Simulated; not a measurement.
**MgSiP2: the cell at several levels of theory**

The task here is to estimate one member of a computed series from the others.

The runs shown are made with an electronic-structure code. PAW datasets, plane waves, zero pressure. No spin polarisation and no zero-point or thermal motion.

## Starting point

The symmetry is I-42d (No. 122, tetragonal); conventional cell a = 5.717 Å, c = 10.184 Å, 20.81 Å³ an atom. Mg has 4 P at 2.54 Å; Si has 4 P at 2.25 Å; P has 2 Si at 2.25 Å and 2 Mg at 2.54 Å.

Structure file:

```cif
data_structure
_symmetry_space_group_name_H-M 'I-42d'
_symmetry_Int_Tables_number 122
_cell_length_a 5.7173
_cell_length_b 5.7173
_cell_length_c 10.1841
_cell_angle_alpha 90.000
_cell_angle_beta 90.000
_cell_angle_gamma 90.000
_cell_volume 332.89
loop_
_atom_site_label
_atom_site_type_symbol
_atom_site_symmetry_multiplicity
_atom_site_Wyckoff_symbol
_atom_site_fract_x
_atom_site_fract_y
_atom_site_fract_z
_atom_site_occupancy
Mg1 Mg 4 b 0.50000 0.50000 0.00000 1
Si1 Si 4 a 0.00000 0.00000 0.00000 1
P1 P 8 d 0.75000 0.29296 0.37500 1
```

Set-up of the first run:

Input file input.yaml:

```yaml
crystal:
  lattice:
    - [-2.8586279815, 2.8586279815, 5.0920480604]
    - [2.8586279815, -2.8586279815, 5.0920480604]
    - [2.8586279815, 2.8586279815, -5.0920480604]
  atoms:
    - { symbol: Mg, position: [0.5, 0.5, 0.0] }
    - { symbol: Mg, position: [0.25, 0.75, 0.5] }
    - { symbol: Si, position: [0.0, 0.0, 0.0] }
    - { symbol: Si, position: [0.75, 0.25, 0.5] }
    - { symbol: P, position: [0.66795933, 0.125, 0.04295933] }
    - { symbol: P, position: [0.875, 0.91795933, 0.54295933] }
    - { symbol: P, position: [0.375, 0.33204067, 0.45704067] }
    - { symbol: P, position: [0.08204067, 0.625, 0.95704067] }
kpoints:
  mp_grid: { grid: [6, 6, 6] }
hamiltonian:
  xc: pbe
scf:
  occupations: { method: fermi_dirac, width: 0.02 }
relax:
  f_tol: 0.005
  cell: {}
output:
  write_density: true
  write_potential: true
  elf: true
  volumetric_format: npy
```

Started as:

```sh
$ dft run input.yaml --threads 2 --pin off --max-ram 29491MiB --backend cpu --events-out ev --progress --plain --runs-dir out
```

Steps of the session up to this table: Relaxing with PBE; Relaxation with r2SCAN; Relaxing with PBEsol; Relaxation with LDA.

One table of the session follows, with a row left open; its other results are not shown here.

| level | a (Å) | c (Å) | volume (Å³/atom) |
| --- | --- | --- | --- |
| PBE | 5.753 | 10.244 | 21.187 |
| r2SCAN | ? | ? | ? |
| PBEsol | 5.731 | 10.088 | 20.707 |
| LDA | 5.677 | 10.064 | 20.272 |

Q: Estimate the row for r2SCAN from the others.

As computed: a (Å): 5.720; c (Å): 10.199; volume (Å³/atom): 20.859. In the column «a (Å)» it lies between LDA (5.677) and PBEsol (5.731).

LDA gives the smallest cell and PBE the largest; they differ by 4.5 % in volume, a mean of 1.5 % in length.

Wall times with 8 atoms in the input: LDA relaxation, 19 s; PBEsol relaxation, 20 s; PBE relaxation, 20 s; r2SCAN relaxation, 33 s. They ran on 2 threads of AMD EPYC 7R13 (Zen 3). Each time covers all that its run computed. The hosts were shared with other jobs. The program was a development build.
